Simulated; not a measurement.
A 7-atom cell of Al₂ZnSe₄ started from a crystallographic database at its r2SCAN geometry, run in a plane-wave code at 2 levels of theory. Calculated for a static, non-magnetic cell.

The PBE+SOC input:
```yaml
crystal:
  lattice:
    - [-2.7862995861, 2.7862995861, 5.4507396105]
    - [2.7862995861, -2.7862995861, 5.4507396105]
    - [2.7862995861, 2.7862995861, -5.4507396105]
  atoms:
    - { symbol: Al, position: [0.75, 0.25, 0.5] }
    - { symbol: Al, position: [0.5, 0.5, 0.0] }
    - { symbol: Zn, position: [0.0, 0.0, 0.0] }
    - { symbol: Se, position: [0.3800694049, 0.3927241061, 0.5102060004] }
    - { symbol: Se, position: [0.6072758939, 0.1174818943, 0.9873452987] }
    - { symbol: Se, position: [0.8825181057, 0.8698634044, 0.4897939996] }
    - { symbol: Se, position: [0.1301365956, 0.6199305951, 0.0126547013] }
kpoints:
  mp_grid: { grid: [6, 6, 6] }
  band_path:
    path:
      - [0.0, 0.0, 0.0]
      - [0.0, 0.0, 0.5]
      - [0.25, 0.25, 0.25]
      - [0.0, 0.5, 0.0]
      - [0.5, 0.5, -0.5]
      - [0.3153258032, 0.6846741968, -0.3153258032]
      - [-0.3153258032, 0.3153258032, 0.3153258032]
      - [-0.1306516064, 0.1306516064, 0.5]
      - [0.5, 0.5, -0.1306516064]
    npoints: 1
hamiltonian:
  xc: pbe
scf:
  occupations: { method: fixed }
  n_extra_bands: 10
magnetization:
  noncollinear: true
  spin_orbit: true
output:
  forces: true
  stress: true
  eigenvalues: true
```

Main results, then, where recorded, the levels near the gap in eV from the Fermi energy (columns number the bands from 0), one row a point of the path (Γ, X, P, N, M, S, S₀, R, G):
```
Crystal: 7 atoms, lattice volume = 169.267 Å³
Symmetry: 4 space group operations + 4 with time reversal
Magnetic group: BNS 82.40 (UNI 700)
```
```
Basis set: ecut = 420 eV, 3323 PW (Γ)
k-points: 36 of 216 (time reversal used)
SCF converged after 10 iterations
Free energy (F): -26276.885352 eV
Fermi energy:    5.719711 eV
--- Forces (eV/Å), atoms counted from 1 ---
  atom   1  Al      0.00000      0.00000      0.00000
  atom   2  Al      0.00000      0.00000      0.00000
  atom   3  Zn      0.00000      0.00000      0.00000
  atom   4  Se      0.10801    -0.12705      0.10764
  atom   5  Se    -0.12705    -0.10801    -0.10764
  atom   6  Se    -0.10801      0.12705      0.10764
  atom   7  Se      0.12705      0.10801    -0.10764
--- Stress (GPa, compression-positive) ---
        1.870157      -0.000003       0.000000
        0.000003       1.870157       0.000000
        0.000000       0.000000       1.797280
  P = ⅓ Tr σ = 1.8459 GPa (18.459 kbar)
```
```tsv
band_72	band_73	band_74	band_75	band_76	band_77	band_78	band_79	band_80	band_81	band_82	band_83	band_84	band_85	band_86	band_87
-1.757	-1.757	-1.641	-1.641	-0.381	-0.381	-0.012	-0.012	0.000	0.000	2.158	2.158	2.751	2.751	3.740	3.740
-1.282	-1.282	-1.029	-1.029	-0.564	-0.564	-0.404	-0.404	-0.178	-0.178	2.621	2.621	3.504	3.504	4.096	4.096
-1.429	-1.358	-1.051	-0.959	-0.930	-0.867	-0.473	-0.462	-0.308	-0.308	3.264	3.270	3.601	3.612	3.794	3.800
-1.837	-1.837	-1.497	-1.497	-1.101	-1.101	-0.984	-0.984	-0.410	-0.410	4.091	4.091	4.288	4.288	4.422	4.422
-1.551	-1.551	-1.449	-1.449	-1.365	-1.365	-0.733	-0.733	-0.647	-0.647	2.763	2.763	2.780	2.780	3.031	3.031
-1.863	-1.729	-1.541	-1.496	-1.365	-1.298	-0.702	-0.662	-0.377	-0.343	3.463	3.468	3.910	3.925	4.062	4.097
-1.863	-1.729	-1.541	-1.496	-1.365	-1.298	-0.702	-0.662	-0.377	-0.343	3.463	3.468	3.910	3.925	4.062	4.097
-1.558	-1.504	-1.103	-1.093	-0.714	-0.669	-0.544	-0.517	-0.391	-0.374	2.915	2.948	3.755	3.762	4.574	4.661
-1.558	-1.504	-1.103	-1.093	-0.714	-0.669	-0.544	-0.517	-0.391	-0.374	2.915	2.948	3.755	3.762	4.574	4.661
```

The PBE+SOC gap is direct at Γ: 2.16 eV.

HSE06. Against the first input these blocks differ (the band path and keys that only write files left aside):
```yaml
kpoints:
  mp_grid: { grid: [4, 4, 4] }
hamiltonian:
  xc: hse06
scf:
  occupations: { method: fixed }
  n_extra_bands: 5
```
(magnetization left out)

```
Basis set: ecut = 420 eV, 3323 PW (Γ)
k-points: 14 of 64 (time reversal used)
Exchange kernel: α = 0.2500, screened, ω = 0.2079 Å⁻¹, Wigner–Seitz truncation, v(0) = 1046.6122 eV·Å³, q-mesh 4×4×4
hybrid outer 1: dexx = +2.692e-2 eV, tail = 1.92e-4 eV
hybrid outer 2: dexx = +2.490e-6 eV, tail = 8.31e-8 eV, Δε = 2.62e-3 eV, ΔF = 1.34e-2 eV/Å
hybrid outer 3: dexx = +8.488e-10 eV, tail = 1.27e-9 eV, Δε = 6.96e-5 eV, ΔF = 6.17e-5 eV/Å
hybrid SCF converged: 3 outer / 16 inner (+3 warm-up)
Free energy (F): -26283.497346 eV
Fermi energy:    4.982160 eV
--- Forces (eV/Å), atoms counted from 1 ---
  atom   1  Al      0.00000      0.00000      0.00000
  atom   2  Al      0.00000      0.00000      0.00000
  atom   3  Zn      0.00000      0.00000      0.00000
  atom   4  Se      0.04143      0.06067      0.04103
  atom   5  Se      0.06067    -0.04143    -0.04103
  atom   6  Se    -0.04143    -0.06067      0.04103
  atom   7  Se    -0.06067      0.04143    -0.04103
--- Stress (GPa, compression-positive) ---
        0.356306      -0.000003       0.000000
        0.000003       0.356306       0.000000
        0.000000       0.000000       0.299111
  P = ⅓ Tr σ = 0.3372 GPa (3.372 kbar)
```
```tsv
band_36	band_37	band_38	band_39	band_40	band_41	band_42	band_43
-1.696	-1.696	-0.016	0.000	0.000	3.302	3.706	4.828
-1.225	-0.967	-0.415	-0.391	-0.089	3.774	4.618	5.285
-1.352	-0.946	-0.827	-0.388	-0.227	4.487	4.738	4.921
-1.844	-1.470	-1.045	-0.938	-0.328	5.240	5.474	5.529
-1.551	-1.373	-1.373	-0.637	-0.637	3.730	3.730	4.130
-1.774	-1.498	-1.345	-0.608	-0.270	4.504	5.027	5.229
-1.774	-1.498	-1.345	-0.608	-0.270	4.504	5.027	5.229
-1.495	-1.029	-0.574	-0.476	-0.319	4.084	4.887	5.861
-1.495	-1.029	-0.574	-0.476	-0.319	4.084	4.887	5.861
```

HSE06 gives a direct gap of 3.30 eV at Γ. The mean stress, +0.3 GPa, is small, and the program warns that its thresholds are loose for a hybrid's stress.

The hybrids run on coarser meshes, which limits their stresses and small splittings of levels.

Totals of different functionals, or with and without spin-orbit coupling, can't be compared.

Only the levels marked +SOC include spin-orbit coupling.

The meshes of the hybrids are coarse, so their gaps aren't converged to the digits shown.

Cost: 5 timed runs behind this (inputs of 7 atoms) took 23 s to 1.8 min of wall time each (median 50 s), on 2 threads of AMD EPYC 7R13 (Zen 3), plus one NVIDIA H100 GPU for 2 of the runs. Among them: PBE band structure, 23 s on 2 threads; PBE relaxation, 50 s on 2 threads; r2SCAN relaxation, 88 s on 2 threads; HSE06 single point, 1.8 min on one NVIDIA H100 GPU, with 2 threads. This isn't a like-for-like benchmark. The hosts were shared with other jobs. The program was a development build.
